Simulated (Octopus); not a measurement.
## Rb: equation of state with PBE

Crystal: Rb.

```xyz
1
Lattice="-2.9545 2.9545 2.7308 2.9545 -2.9545 2.7308 2.9545 2.9545 -2.7308" Properties=species:S:1:pos:R:3 pbc="T T T"
Rb    0.0000    0.0000    0.0000
```

This isn't the form of Rb at room conditions, which is bcc.

- Program: Octopus 16.4
- Task: equation of state
- Functional: PBE
- Potentials or basis: pseudodojo_pbe (PseudoDojo 0.5, PBE)
- k mesh: 7 × 7 × 7
- Occupations: fermi-dirac, width 0.05 eV
- Spin: no spin polarisation
- Eigensolver: chebyshev_filter
- Volume scales: [0.94, 0.96, 0.98, 1.0, 1.02, 1.04, 1.06]
- k-point symmetries used: yes
- ConvRelDens: 3e-07
- ExtraStates: 5
- DerivativesOrder: 8

```json
{
  "Equilibrium volume": "89.45 Å³/atom (rough: see the caveat)",
  "Bulk modulus at fixed shape and positions": "4.6 GPa (rough)"
}
```

Energy against volume, from the lowest point:
```tsv
volume (Å³/atom)	energy (meV/atom)
89.631	0.00
91.538	0.88
93.445	2.17
95.352	4.17
97.259	6.73
99.166	9.91
101.073	12.40
```

All runs of the series together: 23 min on 1 thread of Intel(R) Xeon(R) Platinum 8488C (Sapphire Rapids), with other jobs on the host.

Caveat: the minimum lies near or beyond the end of the volumes run; the fit is doubtful: noisy points or a state that changes with volume; the number of grid points is fixed, so the spacing changes with the cell, which shifts volumes and moduli; the cell was scaled at fixed shape and fractional positions, which overstates the stiffness of a crystal with free parameters, most of all of layers and chains.
